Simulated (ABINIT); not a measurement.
The system is TlCl.

```
CELL_PARAMETERS angstrom
3.83400 0.00000 0.00000
0.00000 3.83400 0.00000
0.00000 0.00000 3.83400
ATOMIC_POSITIONS crystal
Tl 0.00000 0.00000 0.00000
Cl 0.50000 0.50000 0.50000
```

Base run:

| Item | Value |
| --- | --- |
| Program | ABINIT 10.8.3 (patched build) |
| Functional | SOGGA |
| Potentials or basis | JTH PAW PBE v2.0 |
| Cutoff | 680 eV |
| k mesh | 7 × 7 × 7 |
| Occupations | fermi-dirac, width 0.05 eV |
| Spin | no spin polarisation |

Its results: pressure -2.1 GPa.

Task: After a change of settings the same cell gave: pressure 4.9 GPa. Which change was it?
A. functional from SOGGA to HCTH407
B. functional from SOGGA to WC
C. functional from SOGGA to PBEsol; potentials or basis from JTH PAW PBE v2.0 to JTH PAW PBE v2.0 sp; valence electrons from 20 to 10
D. functional from SOGGA to BLYP

Result: A.

Caveats: the PAW data sets were made with another functional, which shifts forces and pressure a little.

Runs at the PBE level aren't shown here.

Time and hardware: 6 timed runs behind this (inputs of 2 atoms) needed 40 to 97 s of wall time each (median 77 s), on one thread of Arm Neoverse V1 or Arm Neoverse V2. For example: PBEsol band structure, 40 s; BLYP band structure, 97 s. Each time covers all that its run computed. The hosts were shared with other jobs.
